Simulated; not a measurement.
Wanted: the native input for a run.

| Quantity | Value |
| --- | --- |
| Task | single point |
| Functional | PBE |
| Potentials or basis | built-in PAW |
| Cutoff | 420 eV (not typed: the program's choice for these potentials) |
| k mesh | 8 × 8 × 3 |
| Occupations | fermi-dirac, width 0.05 eV |
| Spin | no spin polarisation |

Al2O3:

```
CELL_PARAMETERS angstrom
2.88432 0.05769 0.00000
-1.39220 2.46906 0.00000
0.00000 0.00000 9.33675
ATOMIC_POSITIONS crystal
Al 0.00000 0.00000 0.85001
Al 0.00000 0.00000 0.14999
O 0.33333 0.66667 0.77768
O 0.66667 0.33333 0.00000
O 0.33333 0.66667 0.22232
```

The cell comes from a database or a generator and needn't be the stable form of this composition.

The cell isn't the ideal one: strained by +4 %.

These files were run (other wordings do the same):

input.yaml

```yaml
crystal:
  lattice:
    - [2.8843249483, 0.057686499, 0.0]
    - [-1.3922045006, 2.4690554285, 0.0]
    - [0.0, 0.0, 9.33675446]
  atoms:
    - { symbol: Al, position: [0.0, 0.0, 0.85000767] }
    - { symbol: Al, position: [0.0, 0.0, 0.14999233] }
    - { symbol: O, position: [0.3333333333, 0.6666666667, 0.77768308] }
    - { symbol: O, position: [0.6666666667, 0.3333333333, 0.0] }
    - { symbol: O, position: [0.3333333333, 0.6666666667, 0.22231692] }
hamiltonian:
  xc: pbe
  pseudopotentials: { kind: paw }
kpoints:
  mp_grid: { grid: [8, 8, 3] }
scf:
  occupations: { method: fermi_dirac, width: 0.05 }
output:
  forces: true
  stress: true
  eigenvalues: true
```

Potentials or basis: built-in PAW.

Command:

```sh
$ dft run input.yaml --threads 2 --pin off --max-ram 5632MiB --backend cpu --events-out ev --progress --plain --runs-dir out
```

It gave:

```
Pressure               : 0.3 GPa
Largest force          : 0.545 eV/Å
Band gap on the k mesh : 4.79 eV, indirect (least direct gap 5.02 eV)
```

Caveat: odd divisions of the mesh miss points on the zone boundary, where band edges often lie, so the gap on the mesh can be too wide; the pressure holds a Pulay correction of +0.5 GPa for the finite cutoff.

Run time: 3.4 s on 2 threads of Arm Neoverse V2, with other jobs on the host, peak memory 0.36 GiB.
